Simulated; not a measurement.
## An input for VRu

System: VRu, an experimental structure (space group Pm-3m); the cell holds 2 atoms. Source: COD entry 1527980; the sample's temperature and pressure aren't taken into account, and it need not be the stable phase.

Method: development build ahead of 0.2.0, DFT, r2SCAN, PAW, plane waves, scalar-relativistic.

```yaml
crystal:
  lattice:
    - [3.0, 0.0, 0.0]
    - [0.0, 3.0, 0.0]
    - [0.0, 0.0, 3.0]
  atoms:
    - { symbol: Ru, position: [0.0, 0.0, 0.0] }
    - { symbol: V, position: [0.5, 0.5, 0.5] }
hamiltonian:
  xc: r2scan
  pseudopotentials: { kind: paw }
basis:
  ecutwfc: 500
kpoints:
  mp_grid: { grid: [8, 8, 8] }
scf:
  occupations: { method: fermi_dirac, width: 0.1 }
  lower_state_search: "off"
  n_extra_bands: 0
  max_iter: 80
output:
  forces: true
  stress: true
```

Spin is off, though the compound may be magnetic.

Command:
```sh
dft run input.yaml --threads 2 --pin off --max-ram 5120MiB --backend cpu --events-out ev --progress --plain --runs-dir out
```

Machine: 2 threads of Intel(R) Xeon(R) Processor @ 2.50GHz (Skylake/Cascade Lake), on a shared host.

**Question.** Does the program run this input?

**Answer.** No, it refuses it: inconsistent input (scf.n_extra_bands, scf.occupations.method): n_bands = 15 leaves no empty band above the 15 bands per channel that the deck's 29 electrons occupy, and the occupations search for the Fermi level (a smearing at a finite width, or tetrahedra): a level found among occupied bands alone can fill a metal as an insulator [...]

**Question.** What has to change?

**Answer.** The setting at fault is “0 bands beyond the filled ones”: with Fermi–Dirac smearing of 0.1 eV and the automatic number of bands the same cell converges in 8 iterations, with no gap on the k-mesh. Changes that cure it: 12 bands beyond the filled ones (8 iterations).
